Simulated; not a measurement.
RbScS2, DFT, PBEsol, PAW with the program's default frozen-core files, scalar-relativistic, run on 1 thread of AMD EPYC 7R43 64-Core Processor (Zen 3) on a shared host.

The cell is a measured one (Crystallography Open Database entry 2020008); the temperature and pressure of the measurement aren't taken into account, and nothing was relaxed. The listed cell was then made from it by scaling, straining or moving an atom.

Command: `dft run input.yaml --threads 1 --pin off --max-ram 4096MiB --backend cpu --events-out ev --progress --plain --runs-dir out`

```yaml
crystal:
  lattice:
    - [1.9525074212, 1.1272806851, 7.7001160349]
    - [-1.9525074212, 1.1272806851, 7.7001160349]
    - [0.0, -2.2545613704, 7.7001160349]
  atoms:
    - { symbol: Rb, position: [0.0, 0.0, 0.0] }
    - { symbol: Sc, position: [0.5, 0.5, 0.5] }
    - { symbol: S, position: [0.22811, 0.22811, 0.22811] }
    - { symbol: S, position: [0.77189, 0.77189, 0.77189] }
kpoints:
  mp_grid: { grid: [9, 9, 9] }
scf:
  occupations: { method: fermi_dirac, width: 0.01 }
hamiltonian:
  xc: pbesol
  pseudopotentials: { kind: paw }
output:
  forces: true
  stress: true
  eigenvalues: true
  efg: { contact_densities: true }
  write_density: true
  write_potential: true
  elf: true
  volumetric_format: npy
```

(1) How large is the problem that the program sets up?

(2) About how long does it take, and how much memory does it use?

(3) And the same cell and mesh by all-electron PAW (datasets made for this crystal), asked for forces, stress, eigenvalues, efg, on the same hardware?

## Answers

(1) 85 irreducible k-points, 2011 plane waves at Γ, 20 bands.

(2) 15 s of wall time for 7 SCF iterations, with a peak of 0.56 GiB. Times on shared machines scatter by tens of per cent.

(3) 30 s, peak memory 0.84 GiB.
